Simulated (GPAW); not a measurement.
# CdO (Monteponite) (Fm-3m) in GPAW: settings compared

Aim: see how the results for CdO (Monteponite) move with the level of theory and the settings. Levels: PBE, LDA, PBEsol. Tasks: band structure.

Program: GPAW 26.7.0. These are calculated values, not measurements. Logs are shortened: lines on timing, memory, paths and dates and some standing lists are left out, and cuts for length are marked. The log counts tension as positive stress, the text compression.

**1. Starting point**

It takes space group Fm-3m (No. 225, cubic). The conventional cell has a = 4.699 Å, b = 4.699 Å, c = 4.699 Å, α = 90.00°, β = 90.00°, γ = 90.00°. Around Cd (site symmetry m-3m) lie 6 O at 2.35 Å. O (site symmetry m-3m) is surrounded by 6 Cd at 2.35 Å.

**2. Band structure, PBE**

Input file run.py:

```python
from ase import Atoms
from ase.dft.bandgap import bandgap
from ase.io import write
from ase.units import GPa
from gpaw import GPAW, PW

atoms = Atoms(['Cd', 'O'],
              cell=[[0.0, 2.3495, 2.3495],
                    [2.3495, 0.0, 2.3495],
                    [2.3495, 2.3495, 0.0]],
              scaled_positions=[[0.0, 0.0, 0.0],
                                [0.5, 0.5, 0.5]],
              pbc=True)

calc = GPAW(mode=PW(800),
            xc='PBE',
            kpts={'size': (10, 10, 10), 'gamma': True},
            occupations={'name': 'fermi-dirac', 'width': 0.05},
            nbands=18,
            convergence={'density': 1e-05, 'energy': 1e-05},
            maxiter=150,
            txt='gpaw.txt')
atoms.calc = calc
energy = atoms.get_potential_energy()
forces = atoms.get_forces()
stress = atoms.get_stress()
calc.write('gs.gpw')
write('result.traj', atoms)
print(f'Energy: {energy:.6f} eV')
print('Forces (eV/A):')
print(forces.round(4))
print('Stress (GPa):', (stress / GPa).round(3))
print('Fermi level:', round(calc.get_fermi_level(), 4), 'eV')
print(f'Gap: {bandgap(calc)[0]:.4f} eV, direct: {bandgap(calc, direct=True)[0]:.4f} eV')

path = atoms.cell.bandpath('GXWKGLUWLK,UX', npoints=60, eps=1e-4)
bs_calc = calc.fixed_density(kpts=path, symmetry='off', nbands=27,
                             convergence={'bands': 'CBM+6.0', 'eigenstates': 1e-6}, txt='bands.txt')
bs = bs_calc.band_structure()
bs.write('bs.json')
print(f'Gap on the path: {bandgap(bs_calc)[0]:.4f} eV')
```

Potentials or basis: GPAW PAW data sets (gpaw-data 1.2.1), pw.

Run with:

```console
$ OMP_NUM_THREADS=1 python run.py
```

gpaw.txt:

```text
__  _  _
 | _ |_)|_||  |
 |__||  | ||/\| - 26.7.0

Input parameters:
  mode=PW(ecut=800.0),
  convergence={'density': 1e-05, 'energy': 1e-05},
  kpts=MonkhorstPack(size=(10, 10, 10), gamma=True),
  maxiter=150,
  nbands=18,
  occupations=Occupations(name='fermi-dirac', width=0.05),
  xc=XC(name='PBE')

Diagonalizing LCAO Hamiltonian
Converting LCAO to pw mode

               O

       Cd

Atoms  # Å, Bohr magnetons
|   | symbol |        x |        y |        z |    initial magnetic moments |
|---|--------|----------|----------|----------|-----------------------------|
| 0 |     Cd | 0.000000 | 0.000000 | 0.000000 | ( 0.0000,  0.0000,  0.0000) |
| 1 |      O | 2.349500 | 2.349500 | 2.349500 | ( 0.0000,  0.0000,  0.0000) |

Unit cell  # Å
| periodic |        x |        y |        z |  lengths |    angles |
|----------|----------|----------|----------|----------|-----------|
|      yes | 0.000000 | 2.349500 | 2.349500 | 3.322695 | 60.000000 |
|      yes | 2.349500 | 0.000000 | 2.349500 | 3.322695 | 60.000000 |
|      yes | 2.349500 | 2.349500 | 0.000000 | 3.322695 | 60.000000 |

Number of symmetries: 48
Symmetry operations  # r_c * U_cc + t_c -> r_c
|    | kind |            matrix            |
|----|------|------------------------------|
|  0 |  σ   |  1, 0, 0,  1, 0,-1,  1,-1, 0 |
|  1 |  C2  |  1, 0, 0,  1,-1, 0,  1, 0,-1 |
|  2 |  E   |  1, 0, 0,  0, 1, 0,  0, 0, 1 |
|  3 |  σ   |  1, 0, 0,  0, 0, 1,  0, 1, 0 |
|  4 |  C4  |  1, 0,-1,  1, 0, 0,  1,-1, 0 |
|  5 |  S6  |  1, 0,-1,  1,-1, 0,  1, 0, 0 |
|  6 |  σ   |  1, 0,-1,  0, 1,-1,  0, 0,-1 |
|  7 |  C3  |  1, 0,-1,  0, 0,-1,  0, 1,-1 |
|  8 |  S6  |  1,-1, 0,  1, 0, 0,  1, 0,-1 |
|  9 |  C4  |  1,-1, 0,  1, 0,-1,  1, 0, 0 |
| 10 |  C3  |  1,-1, 0,  0,-1, 1,  0,-1, 0 |
| 11 |  σ   |  1,-1, 0,  0,-1, 0,  0,-1, 1 |
| 12 |  σ   |  0, 1, 0,  1, 0, 0,  0, 0, 1 |
| 13 |  C4  |  0, 1, 0,  0, 1,-1, -1, 1, 0 |
| 14 |  C3  |  0, 1, 0,  0, 0, 1,  1, 0, 0 |
| 15 |  S6  |  0, 1, 0, -1, 1, 0,  0, 1,-1 |
| 16 |  C2  |  0, 1,-1,  1, 0,-1,  0, 0,-1 |
| 17 |  σ   |  0, 1,-1,  0, 1, 0, -1, 1, 0 |
| 18 |  S4  |  0, 1,-1,  0, 0,-1,  1, 0,-1 |
| 19 |  C4  |  0, 1,-1, -1, 1, 0,  0, 1, 0 |
| 20 |  C3  |  0, 0, 1,  1, 0, 0,  0, 1, 0 |
| 21 |  σ   |  0, 0, 1,  0, 1, 0,  1, 0, 0 |
| 22 |  S6  |  0, 0, 1,  0,-1, 1, -1, 0, 1 |
| 23 |  C4  |  0, 0, 1, -1, 0, 1,  0,-1, 1 |
| 24 |  S4  |  0, 0,-1,  1, 0,-1,  0, 1,-1 |
| 25 |  C3  |  0, 0,-1,  0, 1,-1,  1, 0,-1 |
| 26 |  C2  |  0, 0,-1,  0,-1, 0, -1, 0, 0 |
| 27 |  S6  |  0, 0,-1, -1, 0, 0,  0,-1, 0 |
| 28 |  S4  |  0,-1, 1,  1,-1, 0,  0,-1, 0 |
| 29 |  C4  |  0,-1, 1,  0, 0, 1, -1, 0, 1 |
| 30 |  C2  |  0,-1, 1,  0,-1, 0,  1,-1, 0 |
| 31 |  σ   |  0,-1, 1, -1, 0, 1,  0, 0, 1 |
| 32 |  C3  |  0,-1, 0,  1,-1, 0,  0,-1, 1 |
| 33 |  S6  |  0,-1, 0,  0, 0,-1, -1, 0, 0 |
| 34 |  S4  |  0,-1, 0,  0,-1, 1,  1,-1, 0 |
| 35 |  C2  |  0,-1, 0, -1, 0, 0,  0, 0,-1 |
| 36 |  C2  | -1, 1, 0,  0, 1, 0,  0, 1,-1 |
| 37 |  S6  | -1, 1, 0,  0, 1,-1,  0, 1, 0 |
| 38 |  S4  | -1, 1, 0, -1, 0, 1, -1, 0, 0 |
| 39 |  C3  | -1, 1, 0, -1, 0, 0, -1, 0, 1 |
| 40 |  S6  | -1, 0, 1,  0, 0, 1,  0,-1, 1 |
| 41 |  C2  | -1, 0, 1,  0,-1, 1,  0, 0, 1 |
| 42 |  C3  | -1, 0, 1, -1, 1, 0, -1, 0, 0 |
| 43 |  S4  | -1, 0, 1, -1, 0, 0, -1, 1, 0 |
| 44 |  C2  | -1, 0, 0,  0, 0,-1,  0,-1, 0 |
| 45 |  i   | -1, 0, 0,  0,-1, 0,  0, 0,-1 |
| 46 |  σ   | -1, 0, 0, -1, 1, 0, -1, 0, 1 |
| 47 |  C2  | -1, 0, 0, -1, 0, 1, -1, 1, 0 |

BZ-sampling:
  Number of BZ points: 1000
  Number of IBZ points: 47

  Monkhorst-Pack size: [10, 10, 10]
  Monkhorst-Pack shift: [0.05, 0.05, 0.05]

K-points  # in reciprocal-cell coordinates
|     |                                coordinates |     weight |
|-----|--------------------------------------------|------------|
|   0 | (  0.00000000,   0.00000000,   0.00000000) | 0.00100000 |
|   1 | (  0.10000000,   0.10000000,   0.00000000) | 0.00600000 |
|   2 | (  0.10000000,   0.10000000,   0.10000000) | 0.00800000 |
|   3 | (  0.20000000,   0.10000000,   0.10000000) | 0.01200000 |
|   4 | (  0.20000000,   0.20000000,   0.00000000) | 0.00600000 |
|   5 | (  0.20000000,   0.20000000,   0.10000000) | 0.02400000 |
|   6 | (  0.20000000,   0.20000000,   0.20000000) | 0.00800000 |
|   7 | (  0.30000000,   0.20000000,   0.10000000) | 0.02400000 |
|   8 | (  0.30000000,   0.20000000,   0.20000000) | 0.02400000 |
|   9 | (  0.30000000,   0.30000000,   0.00000000) | 0.00600000 |
| ... |                                            |            |
|  46 | (  0.50000000,   0.50000000,   0.50000000) | 0.00400000 |

Plane wave coefficients: 1363
Cutoff: 800.0 eV

Spin-components: 1 (collinear spins)
Bands:           18
Projectors:      11
Spin-degeneracy: 2
Datatype:        complex128

Parallelization:
  kpt:    1
  domain: 1
  band:   1

Density:
  Valence electrons: 18.0
  Components: 1
  Grid points: [24 24 24]
  Charge: 0.0  # |e|

Potential:
  Grid points: [24 24 24]

species:
  Cd:
    name:    Cadmium
    Z:       48.0
    valence: 12
    core:    36
    charge:  0.0  # [|e|]
    compensation charges:
      type: gauss
      rc: 0.38  # [Å]
      lmax: 2
    cutoffs:
      filter: 2.12  # [Å]
      core: 2.62  # [Å]
    projectors
    | kind |    occ | energy [eV] | rcut [Å] |
    |------|--------|-------------|----------|
    |   5s |  2.000 |      -5.655 |    1.191 |
    |   5p |  0.000 |      -1.186 |    1.228 |
    |   4d | 10.000 |     -11.739 |    1.164 |
    |    s |        |      21.556 |    1.191 |
    |    p |        |      26.026 |    1.228 |
    |    d |        |      15.473 |    1.164 |

    Using partial waves for Cd as LCAO basis

  O:
    name:    Oxygen
    Z:       8.0
    valence: 6
    core:    2
    charge:  0.0  # [|e|]
    compensation charges:
      type: gauss
      rc: 0.21  # [Å]
      lmax: 2
    cutoffs:
      filter: 1.17  # [Å]
      core: 0.83  # [Å]
    projectors
    | kind |    occ | energy [eV] | rcut [Å] |
    |------|--------|-------------|----------|
    |   2s |  2.000 |     -23.961 |    0.688 |
    |   2p |  4.000 |      -9.029 |    0.598 |
    |    s |        |       3.251 |    0.688 |
    |    p |        |      18.182 |    0.598 |
    |    d |        |       0.000 |    0.619 |

    Using partial waves for O as LCAO basis

Reference energy: -154213.970638  # eV

eigensolver:
  PPCG
  Converge bands: occupied
  niter=2

density mixing:
  MSR1-Mixer
  Pratt-step length: 0.05
  Maximum mixing coefficient: 0.75
  Old densities: 10
  SVD Regularization: 0.005
  Good broyden scale: 1.0
  Trust region scale: 1.0
  Backstep threshold: 4.0
  History deletion threshold: 6.0
  Fourier metric: weight=20.0, sigma=0.015

occupation numbers:
  Fermi-Dirac:
    width: 0.0500  # eV

poisson solver:
  ecut: 6400.0  # eV

xc functional:
  name: PBE with 2 nearest neighbor stencil

convergence criteria:
[... 6 lines left out ...]
|iter     | |      energy | eigst |  dens |
|---------|-|-------------|-------|-------|
|iter:   1| |   -9.911163 | -0.49 |       |
|iter:   2| |   -9.372151 | -2.20 | -0.95 |
|iter:   3| |   -8.167254 | -1.10 | -1.01 |
|iter:   4| |   -8.153403 | -3.34 | -1.51 |
|iter:   5| |   -8.148459 | -3.48 | -1.75 |
|iter:   6| |   -8.148515 | -5.29 | -2.95 |
|iter:   7| |   -8.148529c| -6.33 | -3.34 |
|iter:   8| |   -8.148529c| -8.29c| -4.33 |
|iter:   9| |   -8.148529c| -8.02c| -4.95 |
|iter:  10| |   -8.148529c| -9.28c| -5.93c|

Converged in 10 steps
Energy contributions relative to reference atoms: (reference = -154213.970638)

Energy contributions:
  Kinetic:          29.099003
  Coulomb:         -25.769953
  Zero:              0.200248
  External:          0.000000
  Xc:              -11.677561
  Entropy:          -0.000534
  Spinorbit:         0.000000
  ----------------------------
  Free energy:      -8.148796
  Extrapolated:     -8.148529

dipole moment: (-15.257400, -15.257400, -15.257400)  # |e|*Ang

Fermi level: 6.570
Eigenvalues  # (at kpt = [0.000, 0.000, 0.000])
| band index |      eig [eV] | occ [0-2] |
|------------|---------------|-----------|
|          0 |       -10.959 |     2.000 |
|        ... |               |           |
|          2 |        -0.242 |     2.000 |
|          3 |        -0.242 |     2.000 |
|          4 |         0.055 |     2.000 |
|          5 |         0.055 |     2.000 |
|          6 |         5.006 |     2.000 |
|          7 |         5.006 |     2.000 |
[... 8 lines left out ...]
|         16 |        24.532 |     0.000 |
|         17 |        29.627 |     0.000 |

No gap
No difference between direct/indirect transitions

Forces  # eV/Ang
|        x |        y |        z |
|----------|----------|----------|
| -0.00000 |  0.00000 |  0.00000 |  # Cd   0
| -0.00000 | -0.00000 | -0.00000 |  # O    1

Stress tensor  # eV/Ang^3
|         x |         y |         z |
|-----------|-----------|-----------|
| -0.034632 | -0.000000 |  0.000000 |
| -0.000000 | -0.034632 |  0.000000 |
|  0.000000 |  0.000000 | -0.034632 |

# Writing to gs.gpw (mode='')
```

bands.txt:

```text
Diagonalizing LCAO Hamiltonian
Converting LCAO to pw mode
convergence criteria:
- Maximum integral of absolute [eigenst]ate change: 1e-06 eV^2 / valence electron
maximum number of iterations: 150

SCF iterations
|iter     | |      energy | eigst |  dens |
|---------|-|-------------|-------|-------|
|iter:   1| |             | -0.09 |       |
[... 64 lines left out ...]
         [0.41071429, 0.41071429, 0.67857143],
         [0.39285714, 0.39285714, 0.71428571],
         [0.375     , 0.375     , 0.75      ],
         [0.625     , 0.25      , 0.625     ],
         [0.59375   , 0.1875    , 0.59375   ],
         [0.5625    , 0.125     , 0.5625    ],
         [0.53125   , 0.0625    , 0.53125   ],
         [0.5       , 0.        , 0.5       ]])),
  maxiter=150,
  nbands=27,
  occupations=Occupations(name='fermi-dirac', width=0.05),
  symmetry=Symmetry(point_group=False, time_reversal=False),
  xc=XC(name='PBE')
```

Wall time 48 s (1 thread of Arm Neoverse V1, shared host); peak memory 0.25 GiB.

Results:

```
Free energy             : -8.1488 eV
Pressure                : 5.5 GPa
Band gap along the path : none (metal or under the smearing width)
```

Levels at the corners of the path, in eV from the Fermi level:
```
point  band 5  band 6  band 7  band 8  band 9  band 10
    Γ   -6.52   -6.52   -1.56   -1.56   -1.56    -0.59
    X   -6.11   -5.81   -4.53   -2.53   -2.53     3.72
    W   -6.11   -5.91   -3.18   -3.18   -2.04     5.84
    K   -6.20   -6.11   -3.58   -3.05   -1.44     5.26
    Γ   -6.52   -6.52   -1.56   -1.56   -1.56    -0.59
    L   -6.25   -6.25   -3.96   -0.16   -0.16     4.23
    U   -6.20   -6.11   -3.58   -3.05   -1.44     5.26
    W   -6.11   -5.91   -3.18   -3.18   -2.04     5.84
    L   -6.25   -6.25   -3.96   -0.16   -0.16     4.23
    K   -6.20   -6.11   -3.58   -3.05   -1.44     5.26
    U   -6.20   -6.11   -3.58   -3.05   -1.44     5.26
    X   -6.11   -5.81   -4.53   -2.53   -2.53     3.72
```

Caveat: this crystal is a semiconductor, whose small gap the functional closes, so the metal is an error of the method.

(Continued in part 2 of 2.)
